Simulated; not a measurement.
input.yaml

```yaml
crystal:
  lattice:
    - [4.01245, 0.0, 0.0]
    - [0.0, 4.01245, 0.0]
    - [0.0, 0.0, 4.01245]
  atoms:
    - { symbol: Sc, position: [0.0, 0.0, 0.0] }
    - { symbol: F, position: [0.5, 0.0, 0.0] }
    - { symbol: F, position: [0.0, 0.5, 0.0] }
    - { symbol: F, position: [0.0, 0.0, 0.5] }
basis:
  ecutwfc: 420
kpoints:
  mp_grid: { grid: [4, 4, 4] }
hamiltonian:
  xc: lda
scf:
  occupations: { method: gaussian, width: 0.1 }
output:
  forces: true
  stress: true
  eigenvalues: true
```

Launched with
```bash
dft run input.yaml --threads 1 --pin off --max-ram 2560MiB --backend cpu --events-out ev --progress --plain --runs-dir out
```

All numbers below come from DFT LDA, scalar-relativistic, plane waves, PAW.

Part of what the program printed, abridged:

```
Pseudopotentials: kind: paw
Pseudopotential: Sc, paw, valence charge 11, recommended cutoff 420 eV (normal)
Pseudopotential: F, paw, valence charge 7, recommended cutoff 420 eV (normal)
Functional definition: SPW92
Crystal: 4 atoms, lattice volume = 64.599 Å³
Basis set: ecut = 420 eV, 1237 PW (Γ)
Bands: 20, of which v1, the nominal top of the filled ones, is band 16 counted from 1 (15 counted from 0)
Symmetry: 48 space group operations
Space group: Pm-3m (ITA 221), of the structure as read, at distance tolerance 4.0e-5 Å
k-points: 10 of 64
Initial density: superposition of atomic densities (neutral atoms: chi_scale 0, normalization atom), corrected by the library's trained network
Initial wavefunctions: pseudopotential atomic-orbital guess
Functional: x = slater, c = lda
SCF iter   1: F=—  HF=-4477.825925 eV  |F-HF|=—  |Δ(HF+E_count)|=         —  Δρ=1.81e-2  dr2=1.52e-1  ethr=1.77e-3  ⟨swp⟩=5.3  Hψ=893  notcnv=0
SCF iter   2: F=—  HF=-4477.787194 eV  |F-HF|=—  |Δ(HF+E_count)|=   3.87e-2  Δρ=5.91e-3  dr2=9.07e-3  ethr=4.75e-4  ⟨swp⟩=2.1  Hψ=408  notcnv=0
SCF iter   3: F=—  HF=-4477.784529 eV  |F-HF|=—  |Δ(HF+E_count)|=   2.67e-3  Δρ=1.90e-3  dr2=1.32e-3  ethr=2.83e-5  ⟨swp⟩=2.0  Hψ=329  notcnv=0
SCF iter   4: F=—  HF=-4477.784132 eV  |F-HF|=—  |Δ(HF+E_count)|=   3.97e-4  Δρ=3.16e-4  dr2=4.97e-5  ethr=4.13e-6  ⟨swp⟩=2.8  Hψ=353  notcnv=0
SCF iter   5: F=—  HF=-4477.784127 eV  |F-HF|=—  |Δ(HF+E_count)|=   5.19e-6  Δρ=3.88e-5  dr2=1.33e-6  ethr=1.55e-7  ⟨swp⟩=2.0  Hψ=296  notcnv=0
SCF iter   6: F=—  HF=-4477.784129 eV  |F-HF|=—  |Δ(HF+E_count)|=   1.75e-6  Δρ=1.14e-5  dr2=1.19e-7  ethr=3.13e-10  ⟨swp⟩=5.3  Hψ=848  notcnv=0
SCF iter   7: F=-4477.784129 eV  HF=-4477.784129 eV  |F-HF|=1.76e-8  |Δ(HF+E_count)|=   1.51e-7  Δρ=2.77e-6  dr2=6.09e-9  ethr=3.13e-10  ⟨swp⟩=4.8  Hψ=767  notcnv=0
SCF 1 converged in 7 iterations: F = -4477.784129 eV  dr2 = 6.09e-9
SCF converged after 7 iterations
Free energy (F): -4477.784129 eV
Harris-Foulkes:  -4477.784129 eV  (|F-HF|=1.76e-8)
Internal energy: -4477.784129 eV  (E = F + TS)
E sigma→0 (E₀):  -4477.784129 eV
Fermi energy:    2.494723 eV
--- Per-component energies (eV) ---
  E_band       = -397.296233
  E_kinetic    = 876.693774
  E_local      = -3371.811273  (includes V_loc(G=0)·N_el)
  E_nonlocal   = 307.365773
  E_hartree    = 1268.729136
  E_xc         = -337.562263
  E_vxc        = -432.052143  (∫ρ·V_xc dr)
  E_paw        = -1470.584150  (= ΣΔE_a)
  E_vpaw       = -314.959725  (= ΣTr[D̂ρ^β])
  E_aug_tail   = 0.006134  (compensation charges beyond the density's cutoff)
  E_ewald      = -1751.265938
  E_core_change = 0.644678  (= ΣΔE_core)
  E_smearing   =  0.000000  (= −TS)
--- Forces (eV/Å), atoms counted from 1 ---
  atom   1  Sc     0.00000000     0.00000000     0.00000000
  atom   2  F      0.00000000     0.00000000     0.00000000
  atom   3  F      0.00000000     0.00000000     0.00000000
  atom   4  F      0.00000000     0.00000000     0.00000000
--- Stress (GPa, compression-positive) ---
       -2.961260       0.000000       0.000000
        0.000000      -2.961260       0.000000
        0.000000       0.000000      -2.961260
  P = ⅓ Tr σ = -2.9613 GPa (-29.613 kbar)
--- Band table (eV; the first three rows and the last of 10) ---
  k-point 0: bands = ["-45.9725", "-24.9446", "-24.9446", "-24.9446", "-20.2792", "-20.0011", "-20.0011", "-2.3576", "-2.3576", "-2.3576", "-1.1982", "-1.1982", "-1.1982", "-1.1494", "-1.1494", "-1.1494", "5.6003", "5.6003", "5.6003", "7.0284"]
  k-point 1: bands = ["-45.9700", "-25.1756", "-24.9423", "-24.9423", "-20.1986", "-19.9983", "-19.6222", "-2.9777", "-2.2861", "-2.2861", "-1.6279", "-1.4551", "-1.4551", "-1.2624", "-1.1626", "-1.1626", "5.6207", "6.0596", "6.0596", "7.3820"]
  k-point 2: bands = ["-45.9676", "-25.3786", "-24.9399", "-24.9399", "-20.1797", "-19.9955", "-19.1944", "-3.7055", "-2.1403", "-2.1403", "-1.8708", "-1.7827", "-1.7827", "-1.3239", "-1.1584", "-1.1584", "5.6414", "6.5173", "6.5173", "7.3958"]
  k-point 9: bands = ["-45.9578", "-25.3670", "-25.3670", "-25.3670", "-19.1839", "-19.1839", "-19.1839", "-3.7550", "-3.6464", "-3.6464", "-2.9099", "-2.9099", "-2.9099", "-0.6118", "-0.6118", "-0.6118", "7.2476", "7.2476", "7.2476", "10.1810"]
```

The calculation finished and met its thresholds.

Time: 0.6 s on 1 thread of Intel(R) Xeon(R) 6975P-C (Granite Rapids), with other jobs on the host, peak memory 0.3 GiB.

The k mesh is coarse.